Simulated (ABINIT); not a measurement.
# TiPd (Pm-3m) in ABINIT: settings compared

The runs below take TiPd through band structure, equation of state, with PBE, LDA.

All numbers are computed with ABINIT 10.8.3 (patched build); they aren't measurements. Logs are shortened: lines on timing, memory, paths and dates and some standing lists are left out, and cuts for length are marked. The log counts tension as positive stress, the text compression.

## (1) Starting point

The structure is cubic, space group Pm-3m (No. 221). The conventional cell has a = 3.180 Å, b = 3.180 Å, c = 3.180 Å, α = 90.00°, β = 90.00°, γ = 90.00°. Around Pd (site symmetry m-3m) lie 8 Ti at 2.75 Å. Ti (site symmetry m-3m) has 8 Pd at 2.75 Å as nearest neighbours.

## (2) Band structure, PBE

run.abi reads:

```
ndtset 2

pp_dirpath "./"
pseudos "Pd_ONCV_PBE-1.2.upf, Ti_ONCV_PBE-1.2.upf"

acell 3.18 3.18 3.18 Angstrom
rprim
     1.0000000000     0.0000000000     0.0000000000
     0.0000000000     1.0000000000     0.0000000000
     0.0000000000     0.0000000000     1.0000000000
ntypat 2
znucl 46 22
natom 2
typat 1 2
xred
     0.0000000000     0.0000000000     0.0000000000
     0.5000000000     0.5000000000     0.5000000000

ecut 1142.878222 eV

ixc 11

occopt 3
tsmear 0.05 eV

nstep 100

iomode 3
prtwf 0
prteig 0
prtebands 0
enunit 1
prtden1 1

kptopt1 1
ngkpt1 8 8 8
nshiftk1 1
shiftk1 0.0 0.0 0.0
nband1 19
tolvrs1 1.0e-10

iscf2 -2
getden2 1
nband2 23
nbdbuf2 2
tolwfr2 1.0e-12
kptopt2 -5
ndivsm2 8
prteig2 1
prtvol2 -3
kptbounds2
     0.0000000000     0.0000000000     0.0000000000
     0.0000000000     0.5000000000     0.0000000000
     0.5000000000     0.5000000000     0.0000000000
     0.0000000000     0.0000000000     0.0000000000
     0.5000000000     0.5000000000     0.5000000000
     0.0000000000     0.5000000000     0.0000000000
```

Potentials or basis: SG15 NC PBE v1.2.

On the command line:

```bash
> abinit run.abi > log 2>&1
```

run.abo:

```text
.Version 10.8.3 of ABINIT
 DATASET    1 : space group Pm -3 m (#221); Bravais cP (primitive cubic)
================================================================================
 Values of the parameters that define the memory need for DATASET  1.
     intxc =       0    ionmov =       0      iscf =       7    lmnmax =       6
     lnmax =       6     mgfft =      36  mpssoang =       3    mqgrid =    3001
     natom =       2  nloc_mem =       1    nspden =       1   nspinor =       1
    nsppol =       1      nsym =      48    n1xccc =       0    ntypat =       2
    occopt =       3   xclevel =       2
       mpw =        2857          nfft =       46656          nkpt =          35
================================================================================
================================================================================

 DATASET    2 : space group Pm -3 m (#221); Bravais cP (primitive cubic)
================================================================================
 Values of the parameters that define the memory need for DATASET  2.
     intxc =       0    ionmov =       0      iscf =      -2    lmnmax =       6
     lnmax =       6     mgfft =      36  mpssoang =       3    mqgrid =    3001
     natom =       2  nloc_mem =       1    nspden =       1   nspinor =       1
    nsppol =       1      nsym =      48    n1xccc =       0    ntypat =       2
    occopt =       3   xclevel =       2
       mpw =        2857          nfft =       46656          nkpt =          53
================================================================================
================================================================================

--------------------------------------------------------------------------------
------------- Echo of variables that govern the present computation ------------
--------------------------------------------------------------------------------
 -outvars: echo values of preprocessed input variables --------
            acell      6.0093290804E+00  6.0093290804E+00  6.0093290804E+00 Bohr
              amu      1.06420000E+02  4.78800000E+01
             ecut      4.20000000E+01 Hartree
           enunit           1
           getden1          0
           getden2          1
             iscf1          7
             iscf2         -2
              ixc          11
           jdtset        1    2
           kptopt1          1
           kptopt2         -5
         kptrlatt        8    0    0      0    8    0      0    0    8
          kptrlen1     4.80746326E+01
          kptrlen2     3.00000000E+01
            natom           2
            nband1         19
            nband2         23
           nbdbuf1          0
           nbdbuf2          2
           ndtset           2
           ndivsm1          0
           ndivsm2          8
            ngfft          36      36      36
             nkpt1         35
             nkpt2         53
            nstep         100
             nsym          48
           ntypat           2
           occopt           3
        prtebands           0
           prteig1          0
           prteig2          1
           prtvol1          0
           prtvol2         -3
            prtwf           0
           shiftk1     0.00000000E+00  0.00000000E+00  0.00000000E+00
           shiftk2     5.00000000E-01  5.00000000E-01  5.00000000E-01
          spgroup         221
           tolvrs1     1.00000000E-10
           tolvrs2     0.00000000E+00
           tolwfr1     0.00000000E+00
           tolwfr2     1.00000000E-12
           tsmear      1.83746611E-03 Hartree
            typat      1  2
           xangst      0.0000000000E+00  0.0000000000E+00  0.0000000000E+00
                       1.5900000000E+00  1.5900000000E+00  1.5900000000E+00
            xcart      0.0000000000E+00  0.0000000000E+00  0.0000000000E+00
                       3.0046645402E+00  3.0046645402E+00  3.0046645402E+00
             xred      0.0000000000E+00  0.0000000000E+00  0.0000000000E+00
                       5.0000000000E-01  5.0000000000E-01  5.0000000000E-01
            znucl       46.00000   22.00000

================================================================================

 chkinp: Checking input parameters for consistency, jdtset=   1.

 chkinp: Checking input parameters for consistency, jdtset=   2.

[... 170 lines left out ...]
electrons: {nelect:   3.00000000E+01, charge:   0.00000000E+00, occopt:   3.00000000E+00, tsmear:   1.83746611E-03, }
meta: {optdriver: 0, ionmov: 0, optcell: 0, iscf: -2, paral_kgb: 0, }
...

 mkfilename : getden/=0, take file _DEN from output of DATASET   1.

 Exchange-correlation functional for the present dataset will be:
  GGA: Perdew-Burke-Ernzerhof functional - ixc=11
  J.P.Perdew, K.Burke, M.Ernzerhof, PRL 77, 3865 (1996)

 Real(R)+Recip(G) space primitive vectors, cartesian coordinates (Bohr,Bohr^-1):
 R(1)=  6.0093291  0.0000000  0.0000000  G(1)=  0.1664079  0.0000000  0.0000000
 R(2)=  0.0000000  6.0093291  0.0000000  G(2)=  0.0000000  0.1664079  0.0000000
 R(3)=  0.0000000  0.0000000  6.0093291  G(3)=  0.0000000  0.0000000  0.1664079
 Unit cell volume ucvol=  2.1700911E+02 bohr^3
 Angles (23,13,12)=  9.00000000E+01  9.00000000E+01  9.00000000E+01 degrees

 getcut: wavevector=  0.0000  0.0000  0.0000  ngfft=  36  36  36
         ecut(hartree)=     42.000   => boxcut(ratio)=   2.05346
--------------------------------------------------------------------------------

================================================================================
 Non-SCF case, kpt    1 (  0.00000  0.00000  0.00000), residuals and eigenvalues=
  5.58E-13  1.87E-13  8.56E-13  2.90E-13  2.37E-13  7.22E-13  7.23E-13  6.15E-13
  9.05E-14  2.39E-13  9.96E-13  5.12E-13  6.40E-13  1.45E-13  8.65E-13  4.51E-13
  3.97E-13  7.28E-13  8.32E-13  3.72E-13  4.44E-13  2.80E-13  2.12E-05
 -2.7233E+00 -1.7093E+00 -1.4624E+00 -1.4624E+00 -1.4624E+00 -8.3281E-01
 -8.3281E-01 -8.3281E-01  1.3833E-01  2.1938E-01  2.1938E-01  2.9581E-01
  2.9581E-01  2.9581E-01  4.2253E-01  4.2253E-01  4.8364E-01  4.8364E-01
  4.8364E-01  6.9955E-01  6.9955E-01  6.9955E-01  9.5826E-01
 Non-SCF case, kpt    2 (  0.00000  0.06250  0.00000), residuals and eigenvalues=
  8.15E-13  1.84E-13  1.68E-13  2.14E-13  1.78E-13  2.23E-13  2.31E-13  3.99E-13
  2.58E-13  5.01E-13  6.21E-13  2.78E-13  1.81E-13  4.74E-13  4.33E-13  7.55E-13
  2.16E-13  8.98E-13  3.05E-13  3.45E-13  6.28E-13  5.83E-13  4.85E-05
 -2.7233E+00 -1.7093E+00 -1.4624E+00 -1.4624E+00 -1.4624E+00 -8.3303E-01
 -8.3280E-01 -8.3280E-01  1.4093E-01  2.2034E-01  2.2088E-01  2.9536E-01
[... 396 lines left out ...]
  1.47E-13  3.89E-13  4.88E-13  4.11E-13  5.40E-13  2.94E-13  8.82E-13  8.78E-13
  3.49E-13  4.12E-13  7.07E-13  8.79E-13  8.63E-13  1.31E-09  6.79E-06
 -2.7232E+00 -1.7089E+00 -1.4638E+00 -1.4622E+00 -1.4622E+00 -8.3863E-01
 -8.3263E-01 -8.3261E-01  2.3046E-01  2.5234E-01  2.6823E-01  2.8284E-01
  2.9672E-01  3.0704E-01  3.7857E-01  3.8370E-01  4.1986E-01  4.2637E-01
  4.6306E-01  5.1163E-01  9.0757E-01  9.1637E-01  9.3616E-01
 Non-SCF case, kpt   53 (  0.00000  0.50000  0.00000), residuals and eigenvalues=
  2.62E-13  6.66E-13  7.20E-13  7.14E-13  7.65E-13  9.64E-13  3.29E-13  3.25E-13
  7.51E-13  2.56E-13  1.06E-13  5.79E-13  1.70E-13  3.78E-13  6.10E-13  8.54E-13
  7.22E-13  2.88E-13  3.21E-13  9.27E-13  8.34E-13  1.07E-10  5.25E-08
 -2.7232E+00 -1.7089E+00 -1.4638E+00 -1.4622E+00 -1.4622E+00 -8.3867E-01
 -8.3253E-01 -8.3253E-01  2.2904E-01  2.5173E-01  2.7878E-01  2.8469E-01
  2.8469E-01  3.0996E-01  3.7538E-01  3.8567E-01  4.1992E-01  4.1992E-01
  4.6204E-01  5.1154E-01  9.4019E-01  9.4019E-01  9.6313E-01

--- !ResultsGS
iteration_state: {dtset: 2, }
comment   : Summary of ground state results
lattice_vectors:
- [  6.0093291,   0.0000000,   0.0000000, ]
- [  0.0000000,   6.0093291,   0.0000000, ]
- [  0.0000000,   0.0000000,   6.0093291, ]
lattice_lengths: [   6.00933,    6.00933,    6.00933, ]
lattice_angles: [ 90.000,  90.000,  90.000, ] # degrees, (23, 13, 12)
lattice_volume:   2.1700911E+02
convergence: {deltae:  0.000E+00, res2:  0.000E+00, residm:  9.988E-13, diffor:  0.000E+00, }
etotal    :  -1.84424213E+02
entropy   :   0.00000000E+00
fermie    :   4.05258469E-01
cartesian_stress_tensor: null
pressure_GPa: null
xred      :
- [  0.0000E+00,   0.0000E+00,   0.0000E+00, Pd]
- [  5.0000E-01,   5.0000E-01,   5.0000E-01, Ti]
cartesian_forces: null
force_length_stats: {min: null, max: null, mean: null, }
...

 Integrated electronic density in atomic spheres:
 ------------------------------------------------
 Atom  Sphere_radius  Integrated_density
    1        2.00000         15.23824364
    2        2.00000          9.41999711
================================================================================

 ----iterations are completed or convergence reached----

 Mean square residual over all n,k,spin=   47.255E-14; max=  99.878E-14
 reduced coordinates (array xred) for    2 atoms
       0.000000000000      0.000000000000      0.000000000000
       0.500000000000      0.500000000000      0.500000000000

 cartesian coordinates (angstrom) at end:
    1      0.00000000000000     0.00000000000000     0.00000000000000
    2      1.59000000000000     1.59000000000000     1.59000000000000
 length scales=  6.009329080387  6.009329080387  6.009329080387 bohr
              =  3.180000000000  3.180000000000  3.180000000000 angstroms
 Eigenvalues (   eV  ) for nkpt=  53  k points:
 kpt#   1, nband= 23, wtk=  1.00000, kpt=  0.0000  0.0000  0.0000 (reduced coord)
 -74.10450  -46.51294  -39.79275  -39.79275  -39.79275  -22.66181  -22.66181  -22.66181
   3.76405    5.96962    5.96962    8.04944    8.04944    8.04944   11.49770   11.49770
  13.16057   13.16057   13.16057   19.03563   19.03563   19.03563   26.07569
 kpt#   2, nband= 23, wtk=  1.00000, kpt=  0.0000  0.0625  0.0000 (reduced coord)
 -74.10442  -46.51252  -39.79422  -39.79260  -39.79260  -22.66797  -22.66153  -22.66153
   3.83481    5.99581    6.01037    8.03709    8.03709    8.06256   11.45618   11.51310
  13.06507   13.06507   13.13960   18.69055   19.21780   19.21780   26.09726
 kpt#   3, nband= 23, wtk=  1.00000, kpt=  0.0000  0.1250  0.0000 (reduced coord)
 -74.10417  -46.51132  -39.79838  -39.79215  -39.79215  -22.68545  -22.66070  -22.66070
   4.04343    6.07260    6.12878    8.00233    8.00233    8.10052   11.33576   11.55244
  12.81524   12.81524   13.07947   17.83648   19.72708   19.72708   26.12677
 kpt#   4, nband= 23, wtk=  1.00000, kpt=  0.0000  0.1875  0.0000 (reduced coord)
 -74.10379  -46.50952  -39.80461  -39.79149  -39.79149  -22.71153  -22.65947  -22.65947
   4.37789    6.19414    6.31373    7.95134    7.95134    8.15896   11.14892   11.59251
  12.48737   12.48737   12.98796   16.77353   20.48503   20.48503   26.11204
 kpt#   5, nband= 23, wtk=  1.00000, kpt=  0.0000  0.2500  0.0000 (reduced coord)
[... 181 lines left out ...]
   6.57310    6.75474    7.00499    7.40133    7.89043    8.91095   10.24552   10.87437
  11.39004   12.60086   12.76779   14.01079   22.61716   23.12710   23.60024
 kpt#  51, nband= 23, wtk=  1.00000, kpt=  0.0909  0.5000  0.0909 (reduced coord)
 -74.10183  -46.49938  -39.83126  -39.79198  -39.79173  -22.81717  -22.66487  -22.66359
   6.38604    6.91718    6.99716    7.56705    8.15095    8.49235   10.34270   10.53769
  11.41669   12.03163   12.67470   13.94072   23.62219   24.02046   24.53744
 kpt#  52, nband= 23, wtk=  1.00000, kpt=  0.0455  0.5000  0.0455 (reduced coord)
 -74.10210  -46.50121  -39.83113  -39.78951  -39.78944  -22.82037  -22.65694  -22.65659
   6.27117    6.86640    7.29899    7.69644    8.07428    8.35495   10.30144   10.44104
  11.42510   11.60217   12.60063   13.92215   24.69617   24.93571   25.47420
 kpt#  53, nband= 23, wtk=  1.00000, kpt=  0.0000  0.5000  0.0000 (reduced coord)
 -74.10219  -46.50184  -39.83107  -39.78866  -39.78866  -22.82150  -22.65422  -22.65422
   6.23248    6.84983    7.58601    7.74688    7.74688    8.43456   10.21466   10.49458
  11.42656   11.42656   12.57286   13.91969   25.58390   25.58390   26.20817

== END DATASET(S) ==============================================================
================================================================================

 -outvars: echo values of variables after computation  --------
            acell      6.0093290804E+00  6.0093290804E+00  6.0093290804E+00 Bohr
           etotal1    -1.8442421330E+02
            fcart1    -0.0000000000E+00 -0.0000000000E+00 -0.0000000000E+00
                      -0.0000000000E+00 -0.0000000000E+00 -0.0000000000E+00
           strten1     1.6046270385E-05  1.6046270385E-05  1.6046270385E-05
                       0.0000000000E+00  0.0000000000E+00  0.0000000000E+00
           xangst      0.0000000000E+00  0.0000000000E+00  0.0000000000E+00
                       1.5900000000E+00  1.5900000000E+00  1.5900000000E+00
             xred      0.0000000000E+00  0.0000000000E+00  0.0000000000E+00
                       5.0000000000E-01  5.0000000000E-01  5.0000000000E-01
 Calculation completed.
```

Wall time 2.1 min (1 thread of Arm Neoverse V1, shared host); peak memory 0.11 GiB.

What came out:

```
Free energy                                           : -5018.4385 eV
Pressure                                              : -0.5 GPa
Band gap on the k mesh                                : none (metal or under the smearing width)
Valence electrons inside the program's atomic spheres : Pd 15.24; Ti 9.42
```

Levels at the corners of the path, in eV from the Fermi level:
```csv
point,band 12,band 13,band 14,band 15,band 16,band 17,band 18,band 19
Γ,-2.98,-2.98,-2.98,0.47,0.47,2.13,2.13,2.13
X,-3.28,-3.28,-2.59,-0.81,-0.53,0.40,0.40,1.55
M,-3.90,-1.90,-0.70,0.50,0.50,0.89,2.16,2.16
Γ,-2.98,-2.98,-2.98,0.47,0.47,2.13,2.13,2.13
R,-1.86,-1.86,-1.64,-1.64,-1.64,2.34,2.34,6.83
X,-3.28,-3.28,-2.59,-0.81,-0.53,0.40,0.40,1.55
```

## (3) Equation of state, LDA

run.abi reads:

```
ndtset 7
getwfk -1
scalecart1 3*0.9795861087
scalecart2 3*0.9864848297
scalecart3 3*0.9932883884
scalecart4 3*1.0000000000
scalecart5 3*1.0066227096
scalecart6 3*1.0131594038
scalecart7 3*1.0196128224

pp_dirpath "./"
pseudos "Pd.LDA_PW-JTH.xml, Ti.LDA_PW-JTH.xml"

acell 3*1.0 Angstrom
rprim
     3.1800000000     0.0000000000     0.0000000000
     0.0000000000     3.1800000000     0.0000000000
     0.0000000000     0.0000000000     3.1800000000
ntypat 2
znucl 46 22
natom 2
typat 1 2
xred
     0.0000000000     0.0000000000     0.0000000000
     0.5000000000     0.5000000000     0.5000000000

ecut 23.0
pawecutdg 45.0

kptopt 1
ngkpt 8 8 8
nshiftk 1
shiftk 0.0 0.0 0.0

ixc 7

nband 19
occopt 3
tsmear 0.00183747

nstep 100
tolvrs 1.0e-9

iomode 3
prtwf 1
prtden 0
prteig 0
prtebands 0
```

Potentials or basis: JTH PAW LDA v2.0.

On the command line:

```bash
> abinit run.abi > log 2>&1
```

It took 5.7 min on 1 thread of Arm Neoverse V1, shared host; peak memory 0.14 GiB.

The run converged. Its results:

```
Equilibrium volume : 14.95 Å³/atom (rough: see the caveat)
Bulk modulus       : 179 GPa (rough)
```

Energy against volume, from the lowest point:
```tsv
volume (Å³/atom)	energy (meV/atom)
15.114	0.00
15.436	7.25
15.757	21.16
16.079	40.78
16.400	65.64
16.722	95.21
17.043	128.94
```

Caveat: pressures at fixed basis lie under the slope of the energies; the minimum lies near or beyond the end of the volumes run.

(Continued in part 2 of 2.)
